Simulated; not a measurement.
# EuMg2Bi2 (P-3m1): band structure with PBE

Aim: the band structure of EuMg2Bi2 with PBE.

Program: an electronic-structure code. These are calculated values, not measurements. Logs are shortened: lines on timing, memory, paths and dates and some standing lists are left out, and cuts for length are marked.

## 1. The crystal as given

The structure is trigonal, space group P-3m1 (No. 164). Conventional cell: a = 4.772 Å, b = 4.772 Å, c = 7.837 Å, α = 90.00°, β = 90.00°, γ = 120.00°. Bi (site symmetry 3m) is surrounded by 4 Mg at 2.92 to 2.96 Å. Around Eu (site symmetry -3m) lie 6 Bi at 3.38 Å. Mg (site symmetry 3m) is surrounded by 4 Bi at 2.92 to 2.96 Å.

## 2. Band structure, PBE, collinear spin, ferromagnetic start

input.yaml reads:

```yaml
crystal:
  lattice:
    - [4.7716, 0.0, 0.0]
    - [-2.3858, 4.1323268167, 0.0]
    - [0.0, 0.0, 7.8365]
  atoms:
    - { symbol: Bi, position: [0.3333333333, 0.6666666667, 0.75008] }
    - { symbol: Bi, position: [0.6666666667, 0.3333333333, 0.24992] }
    - { symbol: Eu, position: [0.0, 0.0, 0.0], spin: 7.0 }
    - { symbol: Mg, position: [0.3333333333, 0.6666666667, 0.3724] }
    - { symbol: Mg, position: [0.6666666667, 0.3333333333, 0.6276] }
hamiltonian:
  xc: pbe
  pseudopotentials: { kind: paw }
magnetization:
  spin_polarized: true
kpoints:
  mp_grid: { grid: [7, 7, 4] }
  band_path:
    path:
      - [[0.0, 0.0, 0.0], [0.5, 0.0, 0.0], [0.3333333333, 0.3333333333, 0.0], [0.0, 0.0, 0.0], [0.0, 0.0, 0.5], [0.5, 0.0, 0.5], [0.3333333333, 0.3333333333, 0.5], [0.0, 0.0, 0.5]]
      - [[0.5, 0.0, 0.5], [0.5, 0.0, 0.0]]
      - [[0.3333333333, 0.3333333333, 0.0], [0.3333333333, 0.3333333333, 0.5]]
    npoints: 14
scf:
  occupations: { method: fermi_dirac, width: 0.05 }
  n_extra_bands: 12
output:
  forces: true
  stress: true
  eigenvalues: true
  fatbands: false
```

Potentials or basis: built-in PAW.

Run with:

```sh
> dft run input.yaml --threads 2 --pin off --max-ram 5632MiB --backend cpu --events-out ev --progress --plain --runs-dir out
```

The program printed:

```text
Warning: RAYON_NUM_THREADS=2 ignored (pool sized by the plan → 2); use --threads N
scf.n_extra_bands = 12 over 34 filled bands (N_el = 67.0): the run solves 46 bands
Engine: dft, x86_64-unknown-linux-gnu
Pseudopotentials: kind: paw
Pseudopotential: Bi, paw, valence charge 15, recommended cutoff 420 eV (normal), Bi.paw
Pseudopotential: Eu, paw, valence charge 17, recommended cutoff 420 eV (normal), Eu.paw
Pseudopotential: Mg, paw, valence charge 10, recommended cutoff 420 eV (normal), Mg.paw
Functional definition: PBE
  parameter kappa = 0.804
  parameter beta = 0.06672455060314922
  exchange = pbe_x(kappa = kappa, mu = beta*pi^2/3)
  correlation = pbe_c(beta = beta)
Crystal: 5 atoms, lattice volume = 154.519 Å³
Basis set: ecut = 420 eV, 3009 PW (Γ), exchange–correlation on 64×64×108 points (8 copies of the dense FFT grid, shifted against one another)
Bands: 46, of which v1, the nominal top of the filled ones, is band 34 counted from 1 (33 counted from 0)
Symmetry: 12 space group operations
Space group: P-3m1 (ITA 164), of the structure as read, at distance tolerance 5.4e-5 Å
Magnetic group: BNS 164.85 (UNI 1315), of the structure as read, at distance tolerance 5.4e-5 Å
k-points: 28 of 196
Non-local potential: Bi, projectors of the file, l = 0: 2, l = 1: 2, l = 2: 2, l = 3: 2
Non-local potential: Eu, projectors of the file, l = 0: 3, l = 1: 2, l = 2: 2, l = 3: 3
Non-local potential: Mg, projectors of the file, l = 0: 3, l = 1: 2, l = 2: 1
PAW form: soft (Blöchl's): semilocal exchange-correlation on the pseudo side does not see the compensation charge
PAW one-centre angular grid: Bi, 590 points (default); XC on 64 Gauss nodes
PAW one-centre angular grid: Eu, 590 points (default); XC on 64 Gauss nodes
PAW one-centre angular grid: Mg, 110 points (default); XC on 64 Gauss nodes
Initial density: superposition of atomic densities (chi_scale 0.1, normalization cell)
Starting moments: Σ|m| = 7 μB on 1 of 5 sites
Initial wavefunctions: pseudopotential atomic-orbital guess
Functional: x = pbe(κ = 0.804, μ = 0.2195149727645171), c = pbe(β = 0.06672455060314922)
SCF iter   1: F=—  HF=-37409.053371 eV  |F-HF|=—  |Δ(HF+E_count)|=         —  Δρ=2.95e-2 (↑2.95e-2 ↓1.48e-2)  dr2=2.26e0  dr2_m=4.91e-1  M=6.948 μB ∫|m|=7.143 μB  β_m=0.30  ethr=3.10e-3  ⟨swp⟩=7.1  Hψ=11009  notcnv=0  defer=3
Mixer restart at iter 1: flushing history
preconditioner: auto → Kerker (q_TF=auto, 2.374 Å⁻¹)  [metal: Δε(μ)=0.026 eV  Ē_g=6.564 eV  σ=0.050 eV  W_gap=0.13  n_scr=34 (ndim 8)  ℏωp=14.3 eV  f_vac=0.008  D(μ)=5.31/eV (n_scr^D=36)]
spin=Collinear: Kerker preconditioning applied to the charge; magnetization (m = ρ↑ − ρ↓) channel mixes plain (no charge-response kernel on spin).
SCF iter   2: F=—  HF=-37409.350641 eV  |F-HF|=—  |Δ(HF+E_count)|=   2.97e-1  Δρ=1.92e-2 (↑1.92e-2 ↓1.11e-2)  dr2=1.36e0  dr2_m=2.06e-1  M=6.945 μB ∫|m|=7.136 μB  β_m=0.53  ethr=3.10e-3  ⟨swp⟩=2.6  Hψ=4057  notcnv=0  defer=160
SCF iter   3: F=—  HF=-37409.782656 eV  |F-HF|=—  |Δ(HF+E_count)|=   4.32e-1  Δρ=1.15e-2 (↑1.15e-2 ↓4.23e-3)  dr2=5.43e-1  dr2_m=4.80e-2  M=6.984 μB ∫|m|=7.197 μB  β_m=0.60  ethr=2.03e-3  ⟨swp⟩=2.9  Hψ=3634  notcnv=0  defer=163
SCF iter   4: F=—  HF=-37410.041828 eV  |F-HF|=—  |Δ(HF+E_count)|=   2.59e-1  Δρ=2.87e-3 (↑2.65e-3 ↓2.87e-3)  dr2=7.95e-2  dr2_m=3.33e-3  M=6.998 μB ∫|m|=7.231 μB  β_m=0.80  ethr=8.10e-4  ⟨swp⟩=3.9  Hψ=5438  notcnv=0  defer=174
SCF iter   5: F=—  HF=-37410.047436 eV  |F-HF|=—  |Δ(HF+E_count)|=   5.61e-3  Δρ=8.89e-4 (↑8.89e-4 ↓7.32e-4)  dr2=8.81e-3  dr2_m=2.49e-4  M=6.998 μB ∫|m|=7.202 μB  β_m=0.90  ethr=1.19e-4  ⟨swp⟩=3.7  Hψ=5181  notcnv=0  defer=213
SCF iter   6: F=—  HF=-37410.047147 eV  |F-HF|=—  |Δ(HF+E_count)|=   2.88e-4  Δρ=7.94e-4 (↑7.94e-4 ↓2.79e-4)  dr2=1.69e-3  dr2_m=1.69e-4  M=6.997 μB ∫|m|=7.188 μB  β_m=0.95  ethr=1.31e-5  ⟨swp⟩=2.3  Hψ=4368  notcnv=0  defer=231
SCF iter   7: F=—  HF=-37410.048178 eV  |F-HF|=—  |Δ(HF+E_count)|=   1.03e-3  Δρ=1.80e-4 (↑1.80e-4 ↓1.31e-4)  dr2=3.08e-4  dr2_m=5.67e-6  M=6.997 μB ∫|m|=7.186 μB  β_m=0.98  ethr=2.52e-6  ⟨swp⟩=2.1  Hψ=4226  notcnv=0  defer=245
SCF iter   8: F=—  HF=-37410.048303 eV  |F-HF|=—  |Δ(HF+E_count)|=   1.24e-4  Δρ=6.55e-5 (↑6.55e-5 ↓5.92e-5)  dr2=5.79e-5  dr2_m=3.35e-7  M=6.997 μB ∫|m|=7.187 μB  β_m=0.99  ethr=4.59e-7  ⟨swp⟩=2.0  Hψ=3313  notcnv=0  defer=246
SCF iter   9: F=—  HF=-37410.048496 eV  |F-HF|=—  |Δ(HF+E_count)|=   1.94e-4  Δρ=2.82e-5 (↑2.82e-5 ↓2.77e-5)  dr2=9.95e-6  dr2_m=2.83e-8  M=6.997 μB ∫|m|=7.187 μB  β_m=0.98  ethr=8.65e-8  ⟨swp⟩=2.0  Hψ=4464  notcnv=0  defer=246
SCF iter  10: F=—  HF=-37410.048497 eV  |F-HF|=—  |Δ(HF+E_count)|=   3.61e-7  Δρ=3.45e-5 (↑3.45e-5 ↓8.91e-6)  dr2=3.19e-6  dr2_m=4.19e-7  M=6.997 μB ∫|m|=7.187 μB  β_m=0.99  ethr=1.49e-8  ⟨swp⟩=2.0  Hψ=4468  notcnv=0  defer=246
SCF iter  11: F=—  HF=-37410.048500 eV  |F-HF|=—  |Δ(HF+E_count)|=   3.52e-6  Δρ=3.91e-6 (↑3.91e-6 ↓2.73e-6)  dr2=2.33e-7  dr2_m=2.76e-9  M=6.997 μB ∫|m|=7.187 μB  β_m=1.00  ethr=4.76e-9  ⟨swp⟩=2.0  Hψ=4012  notcnv=0  defer=246
SCF iter  12: F=—  HF=-37410.048500 eV  |F-HF|=—  |Δ(HF+E_count)|=   4.84e-8  Δρ=2.67e-6 (↑2.67e-6 ↓1.19e-6)  dr2=3.47e-8  dr2_m=1.85e-9  M=6.997 μB ∫|m|=7.187 μB  β_m=0.96  ethr=3.48e-10  ⟨swp⟩=2.0  Hψ=4004  notcnv=0  defer=246
SCF iter  13: F=—  HF=-37410.048500 eV  |F-HF|=—  |Δ(HF+E_count)|=   1.61e-8  Δρ=2.85e-6 (↑2.85e-6 ↓4.99e-7)  dr2=1.60e-8  dr2_m=2.79e-9  M=6.997 μB ∫|m|=7.187 μB  β_m=0.98  ethr=5.18e-11  ⟨swp⟩=2.0  Hψ=4013  notcnv=0  defer=246
SCF iter  14: F=-37410.048500 eV  HF=-37410.048500 eV  |F-HF|=8.97e-9  |Δ(HF+E_count)|=   1.99e-8  Δρ=2.26e-6 (↑2.26e-6 ↓3.29e-7)  dr2=1.03e-8  dr2_m=1.80e-9  M=6.997 μB ∫|m|=7.187 μB  ethr=2.39e-11  ⟨swp⟩=10.6  Hψ=11323  notcnv=0
SCF 1 converged in 14 iterations: F = -37410.048500 eV  dr2 = 1.03e-8
NSCF: frozen V_eff on 129 k-points
SCF converged after 14 iterations
Magnetization: 6.9971 μB (36.9985 up, 30.0015 down)
Absolute magnetization: 7.1882 μB (∫|ρ↑−ρ↓|, with the PAW one-centre terms)
Spin contamination: 0.0183 ħ² per cell (⟨S²⟩ above its minimum at these occupations)
Per-site moments (μB) at R_I (Å): [(-0.021592479512937364, 1.203385788769975), (-0.021592479512937433, 1.2033857887699753), (6.888250974358597, 1.394292932455002), (-0.005103362330912518, 1.2033857887699753), (-0.005103362330912051, 1.203385788769975)]
Free energy (F): -37410.048500 eV
Harris-Foulkes:  -37410.048500 eV  (|F-HF|=8.97e-9)
Internal energy: -37410.038102 eV  (E = F + TS)
E sigma→0 (E₀):  -37410.043301 eV
Entropy (-TS):   -0.010398 eV (-2.080 meV/atom)
Fermi energy:    8.942670 eV
--- Per-component energies (eV) ---
  E_band       = -955.800496
  E_kinetic    = 1110.682181
  E_local      = -8655.720815  (includes V_loc(G=0)·N_el)
  E_nonlocal   = 1782.293398
  E_hartree    = 3113.309299
  E_xc         = -536.332200
  E_vxc        = -565.002309  (∫ρ·V_xc dr)
  E_paw        = -28302.855398  (= ΣΔE_a)
  E_vpaw       = -854.676744  (= ΣTr[D̂ρ^β])
  E_aug_tail   = -0.000880  (compensation charges beyond the density's cutoff)
  E_ewald      = -5921.413687
  E_smearing   = -0.010398  (= −TS)
  E_closure    = 0.000000  (closes the sum)
  Σ components = -37410.048500   (vs F -37410.048500, Δ=0.00e0)
--- Forces (eV/Å), atoms counted from 1 ---
  atom   1  Bi     0.00000000    -0.00000000     0.17452570
  atom   2  Bi    -0.00000000     0.00000000    -0.17452570
  atom   3  Eu     0.00000000     0.00000000     0.00000000
  atom   4  Mg     0.00000000    -0.00000000    -0.02463510
  atom   5  Mg     0.00000000     0.00000000     0.02463510
  max |Σ_I F_I| component: 6.25e-17 eV/Å
--- Stress (GPa, compression-positive) ---
        1.283071       0.000000       0.000000
        0.000000       1.283071      -0.000000
        0.000000      -0.000000       0.876429
  P = ⅓ Tr σ = 1.1475 GPa (11.475 kbar)
--- Band table (eV; the first three rows and the last of 56) ---
  k-point 0 ↑: bands = ["-67.8661", "-67.8656", "-34.6224", "-34.6224", "-34.6192", "-34.6192", "-34.6192", "-34.6159", "-32.6770", "-13.5778", "-13.5778", "-13.5684", "-13.5684", "-13.5517", "-13.5513", "-13.5305", "-13.5305", "-13.5281", "-13.5281", "-11.5217", "-11.4586", "-11.4586", "-2.6062", "-1.9026", "4.1694", "7.0704", "7.0704", "7.9952", "8.0005", "8.0005", "8.5493", "8.6070", "8.6070", "8.6467", "8.8195", "8.9442", "8.9855", "8.9855", "9.4749", "10.1220", "10.4379", "10.4379", "11.1227", "11.1227", "12.1739", "12.1739"]
  k-point 1 ↑: bands = ["-67.8661", "-67.8656", "-34.6224", "-34.6224", "-34.6192", "-34.6192", "-34.6192", "-34.6159", "-32.6770", "-13.5791", "-13.5791", "-13.5671", "-13.5671", "-13.5518", "-13.5511", "-13.5305", "-13.5305", "-13.5281", "-13.5281", "-11.5218", "-11.4586", "-11.4586", "-2.5185", "-2.0224", "4.5073", "6.9216", "7.1707", "7.1707", "7.8625", "7.8625", "8.5374", "8.6084", "8.6084", "8.6459", "8.6467", "8.8756", "8.8756", "9.3498", "9.8517", "10.3691", "10.3691", "10.8237", "11.5275", "11.5275", "12.5058", "12.5058"]
  k-point 2 ↑: bands = ["-67.8661", "-67.8656", "-34.6224", "-34.6224", "-34.6192", "-34.6192", "-34.6192", "-34.6159", "-32.6770", "-13.5802", "-13.5802", "-13.5661", "-13.5661", "-13.5519", "-13.5510", "-13.5305", "-13.5305", "-13.5281", "-13.5281", "-11.5220", "-11.4586", "-11.4586", "-2.3185", "-2.2534", "5.1603", "5.8870", "7.3507", "7.3507", "7.6369", "7.6369", "8.5541", "8.6098", "8.6098", "8.6467", "8.6490", "8.8006", "8.8006", "9.2619", "10.1402", "10.2958", "10.2958", "11.6795", "12.3011", "12.3011", "12.6054", "12.6054"]
  k-point 27 ↓: bands = ["-67.8670", "-67.8669", "-34.6244", "-34.6236", "-34.6231", "-34.6203", "-34.6175", "-34.6171", "-29.5633", "-13.5777", "-13.5749", "-13.5742", "-13.5693", "-13.5532", "-13.5529", "-13.5353", "-13.5348", "-13.5341", "-13.5333", "-9.2189", "-9.1906", "-9.1743", "-1.8966", "-1.8047", "4.6689", "4.6887", "5.8448", "6.0533", "6.9006", "7.1464", "10.1668", "10.2228", "11.5825", "11.8059", "12.1062", "12.6159", "12.6635", "12.9552", "13.2391", "13.2695", "13.3104", "13.3682", "13.4063", "13.4943", "13.5862", "13.9386"]
```

Wall time 24 s (2 threads of Intel Xeon Platinum 8488C (Sapphire Rapids), shared host); peak memory 1 GiB.

Results:

```
Free energy            : -37410.0485 eV
Pressure               : 1.1 GPa
Largest force          : 0.175 eV/Å
Band gap on the k mesh : none (metal or under the smearing width)
Net moment             : 7.00 μB per cell
Absolute moment        : 7.19 μB per cell
Site moments           : Bi -0.02; Eu +6.89; Mg -0.01 μB
```

Forces on the atoms (eV/Å):
```
Bi   0.000  0.000  0.175
Bi   0.000  0.000 -0.175
Eu   0.000  0.000  0.000
Mg   0.000  0.000 -0.025
Mg   0.000  0.000  0.025
```

Levels at the corners of the path, in eV from the Fermi level:
Spin up:
```
point  band 33  band 34  band 35  band 36  band 37  band 38  band 39  band 40  band 41  band 42
    Γ    -0.34    -0.30    -0.12     0.00     0.04     0.04     0.53     1.18     1.50     1.50
    M    -0.33    -0.33    -0.33    -0.30    -0.26    -0.08     1.66     1.83     2.87     2.90
    K    -0.34    -0.33    -0.32    -0.32    -0.30     1.19     2.07     2.07     2.42     2.42
    Γ    -0.34    -0.30    -0.12     0.00     0.04     0.04     0.53     1.18     1.50     1.50
    A    -0.33    -0.30    -0.29    -0.14    -0.14     0.32     1.20     1.35     1.35     2.74
    L    -0.33    -0.33    -0.31    -0.27    -0.20     0.19     0.83     1.04     1.82     2.40
    H    -0.34    -0.34    -0.31    -0.31    -0.30     1.03     1.03     2.16     2.72     3.42
    A    -0.33    -0.30    -0.29    -0.14    -0.14     0.32     1.20     1.35     1.35     2.74
    L    -0.33    -0.33    -0.31    -0.27    -0.20     0.19     0.83     1.04     1.82     2.40
    M    -0.33    -0.33    -0.33    -0.30    -0.26    -0.08     1.66     1.83     2.87     2.90
    K    -0.34    -0.33    -0.32    -0.32    -0.30     1.19     2.07     2.07     2.42     2.42
    H    -0.34    -0.34    -0.31    -0.31    -0.30     1.03     1.03     2.16     2.72     3.42
```
Spin down:
```csv
point,band 27,band 28,band 29,band 30,band 31,band 32,band 33,band 34
Γ,-1.78,-0.67,-0.67,-0.64,0.06,0.43,1.71,2.10
M,-2.78,-2.41,-2.18,-1.77,0.20,1.94,1.98,3.38
K,-3.77,-2.40,-2.40,-2.22,1.38,2.50,2.50,2.85
Γ,-1.78,-0.67,-0.67,-0.64,0.06,0.43,1.71,2.10
A,-1.46,-1.46,-1.19,-1.19,0.49,1.24,1.89,1.89
L,-2.47,-2.38,-1.48,-1.47,0.61,0.77,1.32,1.90
H,-3.22,-3.08,-1.92,-1.92,1.29,1.29,2.72,2.75
A,-1.46,-1.46,-1.19,-1.19,0.49,1.24,1.89,1.89
L,-2.47,-2.38,-1.48,-1.47,0.61,0.77,1.32,1.90
M,-2.78,-2.41,-2.18,-1.77,0.20,1.94,1.98,3.38
K,-3.77,-2.40,-2.40,-2.22,1.38,2.50,2.50,2.85
H,-3.22,-3.08,-1.92,-1.92,1.29,1.29,2.72,2.75
```

Caveat: spin-orbit coupling is left out, which moves the levels of the heavy elements; without U or exact exchange the f levels are misplaced, which can close gaps and shift moments and volumes.
